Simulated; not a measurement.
WS2 (Tungstenite):

```xyz
6
Lattice="3.1800 0.0000 0.0000 -1.5900 2.7540 0.0000 0.0000 0.0000 12.5000" Properties=species:S:1:pos:R:3 pbc="T T T"
W     1.5900    0.9180    9.3750
W     0.0000    1.8360    3.1250
S     1.5900    0.9180    4.6875
S     0.0000    1.8360   10.9375
S     1.5900    0.9180    1.5625
S     0.0000    1.8360    7.8125
```

```yaml
Program: an electronic-structure code
Task: relaxation of cell and atoms
Functional: PBE
Potentials_or_basis: built-in PAW
Cutoff: "420 eV (not typed: the program's choice for these potentials)"
k_mesh: 10 × 10 × 3
Occupations: fermi-dirac, width 0.05 eV
Spin: no spin polarisation
```

At the start: volume 18.24 Å³/atom.

Question: How do energy, volume and symmetry change on relaxing?

Answer: It ends after 14 steps and the volume is 21.79 Å³/atom (+19.4 %); space group P6_3/mmc (No. 194, to 0.05 Å).

Step by step:
```
step  energy change (eV)  largest force (eV/Å)  volume (Å³)
   1              0.0000                0.1291       109.47
   2             -0.0488                0.1077       116.63
   3             -0.0680                0.0337       118.92
   4             -0.0727                0.0212       121.30
   5             -0.0743                0.0176       123.38
   6             -0.0743                0.0175       124.49
   7             -0.0744                0.0007       124.42
   8             -0.0802                0.0014       124.42
   9             -0.0813                0.0070       126.37
  10             -0.0818                0.0237       129.08
  11             -0.0818                0.0010       129.58
  12             -0.0817                0.0025       130.56
  13             -0.0817                0.0003       130.73
  14             -0.0828                0.0000       130.73
```

Final structure:
```yaml
crystal:
  lattice:
    - [3.18774, 0.00000, 0.00000]
    - [-1.59387, 2.76067, 0.00000]
    - [0.00000, 0.00000, 14.85516]
  atoms:
    - { symbol: W, position: [0.66667, 0.33333, 0.75000] }
    - { symbol: W, position: [0.33333, 0.66667, 0.25000] }
    - { symbol: S, position: [0.66667, 0.33333, 0.35576] }
    - { symbol: S, position: [0.33333, 0.66667, 0.85576] }
    - { symbol: S, position: [0.66667, 0.33333, 0.14424] }
    - { symbol: S, position: [0.33333, 0.66667, 0.64424] }
```

Caveat: the volume moved by over 15 %; the plane-wave basis is chosen anew once the cell has moved, so the energies of steps on either side of that aren't comparable; this functional lacks dispersion, which binds the layers, so the pressure and a relaxed spacing across them are unreliable, and here the layers came unbound; the volume moved by +19 % from the deposited cell, more than functionals usually miss.

Timing: the PBE cell relaxation behind this (6 atoms in its input) needed 2.7 min on 2 threads of Intel Xeon at 2.5 GHz (Skylake/Cascade Lake), with a peak memory of 0.48 GiB. Command: `dft run input.yaml --threads 2 --pin off --max-ram 5632MiB --backend cpu --events-out ev --progress --plain --runs-dir out`. The host was shared with other jobs. The program was a development build.
